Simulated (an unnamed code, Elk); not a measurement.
# Core levels of Cs

```
Cs
1.0
     3.01901   -4.33813    0.00000
     3.01901    4.33813    0.00000
    -2.57494    0.00000    4.41389
Cs
1
Direct
  0.00000 0.00000 0.50000
```

Structure from Materials Project entry mp-1096915 (possibly hypothetical), not relaxed further.

Method: Elk 11.2.3 with local patches, DFT, PBE, all-electron APW+lo, Dirac cores, scalar-relativistic bands.

Sampling and basis: a Γ-centred 8×8×8 k mesh, Fermi–Dirac smearing of 0.0272 eV, R·Kmax = 8 on the mean sphere radius, lmax = 10, no spin polarisation; Elk's stock basis has no local orbital for empty d or f shells, so empty levels can lie too high; the unnamed code's LAPW agrees with Elk's plain run of this crystal in finding no gap (where the two part, Elk's levels and gaps are left out).

Levels are Kohn–Sham eigenvalues in eV below the Fermi level. Cores are solved by the Dirac equation on point nuclei, without Breit or QED terms; the bands are scalar-relativistic. These are initial-state values: measured binding energies are usually larger (except deep s levels of the heaviest atoms), while splittings and shifts carry over better.

**Question.** List the core levels of Cs.

**Answer.** 1s 35769.6, 2s 5606.6, 2p1/2 5274.1, 2p3/2 4921.8, 3s 1163.44, 3p1/2 1024.63, 3p3/2 957.11, 3d3/2 713.32, 3d5/2 698.99, 4s 217.26, 4p1/2 167.45, 4p3/2 153.68.

**Question.** What are the spin–orbit splittings of the core shells of Cs?

**Answer.** 2p 352.3 eV, 3p 67.5 eV, 3d 14.3 eV, 4p 13.8 eV.

Wall times: unnamed code, 11 s, on one thread (processor not recorded). The unnamed code was a development build.
